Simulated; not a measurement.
# SiGe (P6_3mc): notebook, part 2 of 2

Earlier steps stand in the parts before.

## 3. Relaxation of cell and atoms, PBEsol, target pressure 2 GPa, at which the enthalpy is minimised

The input, input.yaml:

```yaml
crystal:
  lattice:
    - [3.9044512986, 0.0, 0.0]
    - [-1.9522256493, 3.3813540124, 0.0]
    - [0.0, 0.0, 6.450783]
  atoms:
    - { symbol: Ge, position: [0.3333333333, 0.6666666667, 0.000392] }
    - { symbol: Ge, position: [0.6666666667, 0.3333333333, 0.500392] }
    - { symbol: Si, position: [0.3333333333, 0.6666666667, 0.374607] }
    - { symbol: Si, position: [0.6666666667, 0.3333333333, 0.874607] }
hamiltonian:
  xc: pbesol
  pseudopotentials: { kind: paw }
kpoints:
  mp_grid: { grid: [8, 8, 4] }
scf:
  occupations: { method: fermi_dirac, width: 0.05 }
output:
  forces: true
  stress: true
  eigenvalues: true
  write_density: true
  write_potential: true
  elf: true
  volumetric_format: npy
relax:
  f_tol: 0.01
  max_steps: 40
  cell: { stress_tol: 0.05, p_target: 2.0 }
```

Potentials or basis: built-in PAW.

Run with:

```sh
> dft run input.yaml --threads 2 --pin off --max-ram 5632MiB --backend cpu --events-out ev --progress --plain --runs-dir out
```

Wall time 12 s (2 threads of Arm Neoverse V2, shared host); peak memory 0.35 GiB.

It converged, with:

```
Free energy                                            : -9749.8492 eV
Relaxed volume                                         : 20.73 Å³/atom
Relaxed cell                                           : a = 3.870 Å, b = 3.870 Å, c = 6.393 Å, α = 90.00°, β = 90.00°, γ = 120.00°
Space group after relaxing (to 0.05 Å)                 : P6_3mc (No. 186)
Energy change on relaxing (the enthalpy is what falls) : +3.0 meV/atom
Ionic steps                                            : 4
Pressure after relaxing                                : 2.0 GPa
Band gap on the k mesh                                 : 0.31 eV, indirect (least direct gap 0.47 eV)
```

Forces in eV/Å, atoms in the order of the input:
```
Ge   0.000  0.000 -0.003
Ge   0.000  0.000 -0.003
Si   0.000  0.000  0.003
Si   0.000  0.000  0.003
```

Step by step:
```tsv
step	energy change (eV)	largest force (eV/Å)	volume (Å³)
1	0.0000	0.0105	85.17
2	0.0078	0.0018	83.25
3	0.0116	0.0026	82.92
4	0.0119	0.0026	82.92
```

Final structure:
```
Ge Si
1.0
     3.86982    0.00000    0.00000
    -1.93491    3.35137    0.00000
     0.00000    0.00000    6.39336
Ge Si
2 2
Direct
  0.33333 0.66667 0.00054
  0.66667 0.33333 0.50054
  0.33333 0.66667 0.37446
  0.66667 0.33333 0.87446
```

Levels at points of the mesh, in eV from the valence-band top:
| k point | band 16 | band 17 | band 18 | band 19 | band 20 | band 21 |
| --- | --- | --- | --- | --- | --- | --- |
| (0.00, 0.00, 0.00) | -0.34 | 0.00 | 0.00 | 0.47 | 1.68 | 2.01 |
| (0.00, 0.00, -0.50) | -1.00 | -1.00 | -1.00 | 1.28 | 1.28 | 3.08 |
| (0.00, -0.50, 0.00) | -3.26 | -3.14 | -1.57 | 0.31 | 2.01 | 3.17 |
| (0.00, -0.50, -0.50) | -2.67 | -2.59 | -2.59 | 0.62 | 0.62 | 1.73 |

Caveat: the plane-wave basis is chosen anew once the cell has moved, so the energies of steps on either side of that aren't comparable; the PAW data sets come from PBE, with cores solved anew for the run's functional, which leaves a small shift of forces and pressure.

## 4. Relaxation of cell and atoms, PBEsol, target pressure 5 GPa, at which the enthalpy is minimised

input.yaml: that of step 3 with these lines changed.

```diff
@@ -28,2 +28,2 @@
   max_steps: 40
-  cell: { stress_tol: 0.05, p_target: 2.0 }
+  cell: { stress_tol: 0.05, p_target: 5.0 }
```

Potentials or basis: built-in PAW.

Run with:

```sh
> dft run input.yaml --threads 2 --pin off --max-ram 5632MiB --backend cpu --events-out ev --progress --plain --runs-dir out
```

Log:

```text
Warning: RAYON_NUM_THREADS=2 ignored (pool sized by the plan → 2); use --threads N
Engine: dft, aarch64-unknown-linux-gnu
Pseudopotentials: kind: paw
Pseudopotential: Ge, paw, valence charge 14, recommended cutoff 420 eV (normal), Ge.paw
Pseudopotential: Si, paw, valence charge 4, recommended cutoff 420 eV (normal), Si.paw
Functional definition: PBEsol
  exchange = pbesol_x
  correlation = pbesol_c
Crystal: 4 atoms, lattice volume = 85.165 Å³
Basis set: ecut = 420 eV, 1689 PW (Γ), exchange–correlation on 54×54×90 points (8 copies of the dense FFT grid, shifted against one another)
Bands: 22, of which v1, the nominal top of the filled ones, is band 18 counted from 1 (17 counted from 0)
Symmetry: 12 space group operations
Space group: P63mc (ITA 186), of the structure as read, at distance tolerance 4.4e-5 Å
k-points: 30 of 256 (time reversal used)
Non-local potential: Ge, projectors of the file, l = 0: 2, l = 1: 2, l = 2: 3, l = 3: 1
Non-local potential: Si, projectors of the file, l = 0: 2, l = 1: 2, l = 2: 2
PAW form: soft (Blöchl's): semilocal exchange-correlation on the pseudo side does not see the compensation charge
PAW frozen core: Ge, regenerated for the run's functional, and the local potential with it (the file was generated under x = pbe(κ = 0.804, μ = 0.2195149727645171), c = pbe(β = 0.06672455060314922))
[... 80 lines left out ...]
  E_smearing   = -0.000648  (= −TS)
  E_closure    = 0.000000  (closes the sum)
  Σ components = -9749.794538   (vs F -9749.794538, Δ=0.00e0)
--- Forces (eV/Å), atoms counted from 1 ---
  atom   1  Ge    -0.00000000    -0.00000000     0.00047536
  atom   2  Ge    -0.00000000     0.00000000     0.00047536
  atom   3  Si     0.00000000    -0.00000000    -0.00047547
  atom   4  Si     0.00000000     0.00000000    -0.00047547
  max |Σ_I F_I| component: 2.30e-7 eV/Å
--- Stress (GPa, compression-positive) ---
        4.990606      -0.000000       0.000000
       -0.000000       4.990606       0.000000
        0.000000       0.000000       5.008467
  P = ⅓ Tr σ = 4.9966 GPa (49.966 kbar)
--- Band table (eV; the first three rows and the last of 30) ---
  k-point 0: bands = ["-16.2909", "-16.2908", "-16.2865", "-16.2865", "-16.2831", "-16.2831", "-16.2563", "-16.2563", "-16.2514", "-16.2514", "-4.7641", "-2.4619", "0.5321", "6.6671", "6.6671", "7.9887", "8.3509", "8.3509", "8.9054", "10.2587", "10.3460", "10.3460"]
  k-point 1: bands = ["-16.2908", "-16.2907", "-16.2861", "-16.2861", "-16.2836", "-16.2836", "-16.2555", "-16.2555", "-16.2520", "-16.2520", "-4.5589", "-3.0738", "1.5500", "6.0993", "6.8379", "6.8379", "7.9668", "7.9668", "9.1156", "10.6082", "10.7030", "10.7030"]
  k-point 2: bands = ["-16.2907", "-16.2907", "-16.2849", "-16.2849", "-16.2849", "-16.2849", "-16.2537", "-16.2537", "-16.2537", "-16.2537", "-3.9613", "-3.9613", "3.6306", "3.6306", "7.3175", "7.3175", "7.3175", "7.3175", "9.7258", "9.7258", "11.4288", "11.4288"]
  k-point 29: bands = ["-16.2910", "-16.2910", "-16.2800", "-16.2800", "-16.2786", "-16.2786", "-16.2544", "-16.2544", "-16.2520", "-16.2520", "-1.4758", "-1.4758", "0.4202", "0.4202", "3.7064", "3.7064", "6.0583", "6.0583", "9.7042", "9.7042", "12.1654", "12.1654"]
--- Relaxed structure (4 steps of the walk, 4 accepted, 1 SCFs on fresh bases) ---
  F+E_penalty+E_count = -9749.79453831 eV   max|allowed force component| = 4.754e-4 eV/Å   (the final SCF, on the basis selected at the relaxed cell)
  cell:  # Å, volume = 80.3872 Å³
    - [3.829862439402827, -9.57122431229395e-33, -2.2788629314985597e-34]
    - [-1.9149312197014134, 3.316758165522688, 1.2980750608271857e-33]
    - [-3.7650489489189604e-34, 7.530097897837921e-34, 6.328343074884154]
  atoms:
    - { symbol: Ge, position: [0.33333333333333326, 0.6666666666666665, 0.0006124829767246955] }
    - { symbol: Ge, position: [0.6666666666666666, 0.33333333333333326, 0.5006124829767246] }
    - { symbol: Si, position: [0.33333333333333326, 0.6666666666666665, 0.3743865170232754] }
    - { symbol: Si, position: [0.6666666666666666, 0.33333333333333326, 0.8743865170232753] }
```

rho_z.tsv:

```text
# z_ang	rho[e/angstrom^3]
# format = dft-planar-average/11
# lattice	3.829862439	-0.000000000	-0.000000000
# lattice	-1.914931220	3.316758166	0.000000000
# lattice	-0.000000000	0.000000000	6.328343075
# sites	4
# site	32	0.000000000	2.211172110	0.003876002
# site	32	1.914931220	1.105586055	3.168047540
# site	14	0.000000000	2.211172110	2.369246322
# site	14	1.914931220	1.105586055	5.533417860
0.000000	1.590936e0
0.140630	1.327419e0
0.281260	8.244734e-1
0.421890	4.521414e-1
0.562519	2.704544e-1
0.703149	1.908109e-1
[... 37 lines left out ...]
6.047083	8.981539e-1
6.187713	1.356939e0
```

Wall time 15 s (2 threads of Arm Neoverse V2, shared host); peak memory 0.36 GiB.

What came out:

```yaml
Free_energy: -9749.7945 eV
Relaxed_volume: 20.10 Å³/atom
Relaxed_cell: a = 3.830 Å, b = 3.830 Å, c = 6.328 Å, α = 90.00°, β = 90.00°, γ = 120.00°
Space_group_after_relaxing_to_0.05_Å: P6_3mc (No. 186)
Energy_change_on_relaxing_the_enthalpy_is_what_falls: +16.6 meV/atom
Ionic_steps: 5
Pressure_after_relaxing: 5.0 GPa
Band_gap_on_the_k_mesh: 0.25 eV, indirect (least direct gap 0.55 eV)
```

The path:
| step | energy change (eV) | largest force (eV/Å) | volume (Å³) |
| --- | --- | --- | --- |
| 1 | 0.0000 | 0.0105 | 85.17 |
| 2 | 0.0553 | 0.0037 | 80.75 |
| 3 | 0.0669 | 0.0021 | 80.35 |
| 4 | 0.0659 | 0.0005 | 80.39 |
| 5 | 0.0666 | 0.0005 | 80.39 |

Final structure:
```cif
data_structure
_symmetry_space_group_name_H-M 'P 1'
_symmetry_Int_Tables_number 1
_cell_length_a 3.8299
_cell_length_b 3.8299
_cell_length_c 6.3283
_cell_angle_alpha 90.000
_cell_angle_beta 90.000
_cell_angle_gamma 120.000
_cell_volume 80.39
loop_
_atom_site_label
_atom_site_type_symbol
_atom_site_fract_x
_atom_site_fract_y
_atom_site_fract_z
_atom_site_occupancy
Ge1 Ge 0.33333 0.66667 0.00061 1
Ge2 Ge 0.66667 0.33333 0.50061 1
Si1 Si 0.33333 0.66667 0.37439 1
Si2 Si 0.66667 0.33333 0.87439 1
```

Caveat: the plane-wave basis is chosen anew once the cell has moved, so the energies of steps on either side of that aren't comparable; the PAW data sets come from PBE, with cores solved anew for the run's functional, which leaves a small shift of forces and pressure.

## 5. Relaxation of cell and atoms, PBEsol, target pressure 10 GPa, at which the enthalpy is minimised

input.yaml: that of step 4 with these lines changed.

```diff
@@ -28,2 +28,2 @@
   max_steps: 40
-  cell: { stress_tol: 0.05, p_target: 5.0 }
+  cell: { stress_tol: 0.05, p_target: 10.0 }
```

Run with:

```sh
> dft run input.yaml --threads 2 --pin off --max-ram 5632MiB --backend cpu --events-out ev --progress --plain --runs-dir out
```

Run time: 14 s. Hardware: 2 threads of Arm Neoverse V2, shared host; peak memory 0.35 GiB.

The run converged. Its results:

- Free energy: -9749.6334 eV
- Relaxed volume: 19.22 Å³/atom
- Relaxed cell: a = 3.772 Å, b = 3.772 Å, c = 6.240 Å, α = 90.00°, β = 90.00°, γ = 120.00°
- Space group after relaxing (to 0.05 Å): P6_3mc (No. 186)
- Energy change on relaxing (the enthalpy is what falls): +56.9 meV/atom
- Ionic steps: 5
- Pressure after relaxing: 10.0 GPa
- Band gap on the k mesh: 0.16 eV, indirect (least direct gap 0.69 eV)

Step by step:
```tsv
step	energy change (eV)	largest force (eV/Å)	volume (Å³)
1	0.0000	0.0105	85.17
2	0.2398	0.0114	76.69
3	0.2247	0.0019	76.93
4	0.2266	0.0005	76.90
5	0.2278	0.0005	76.90
```

Final structure:
```yaml
crystal:
  lattice:
    - [3.77224, 0.00000, 0.00000]
    - [-1.88612, 3.26686, 0.00000]
    - [0.00000, 0.00000, 6.23996]
  atoms:
    - { symbol: Ge, position: [0.33333, 0.66667, 0.00082] }
    - { symbol: Ge, position: [0.66667, 0.33333, 0.50082] }
    - { symbol: Si, position: [0.33333, 0.66667, 0.37418] }
    - { symbol: Si, position: [0.66667, 0.33333, 0.87418] }
```

Levels at points of the mesh, in eV from the valence-band top:
```tsv
k point	band 14	band 15	band 16	band 17	band 18	band 19	band 20	band 21	band 22
(0.00, 0.00, 0.00)	-1.76	-1.76	-0.41	0.00	0.00	0.69	1.96	1.96	2.12
(0.00, 0.00, -0.50)	-4.86	-1.09	-1.09	-1.09	-1.09	1.52	1.52	3.08	3.08
(0.00, -0.50, 0.00)	-6.74	-5.33	-3.54	-3.47	-1.70	0.16	2.15	3.10	3.23
(0.00, -0.50, -0.50)	-8.10	-2.89	-2.89	-2.82	-2.82	0.61	0.61	1.60	1.60
```

Caveat: the plane-wave basis is chosen anew once the cell has moved, so the energies of steps on either side of that aren't comparable; the PAW data sets come from PBE, with cores solved anew for the run's functional, which leaves a small shift of forces and pressure.

## 6. Overview

| cell | target pressure (GPa) | gap on the mesh (eV) | pressure (GPa) |
| --- | --- | --- | --- |
| relaxed | 0 | 0.34 | 0.0 |
| relaxed to 2 GPa | 2 | 0.31 | 2.0 |
| relaxed to 5 GPa | 5 | 0.25 | 5.0 |
| relaxed to 10 GPa | 10 | 0.16 | 10.0 |

Alike in all rows: task relaxation of cell and atoms; level PBEsol; potentials or basis built-in PAW; no spin polarisation; k mesh 8 × 8 × 4; cutoff (eV) 420; smearing fermi-dirac 0.05 eV.

Caveats: the plane-wave basis is chosen anew once the cell has moved, so the energies of steps on either side of that aren't comparable; the PAW data sets come from PBE, with cores solved anew for the run's functional, which leaves a small shift of forces and pressure.

Absolute energies hang on the potentials; compare differences alone.
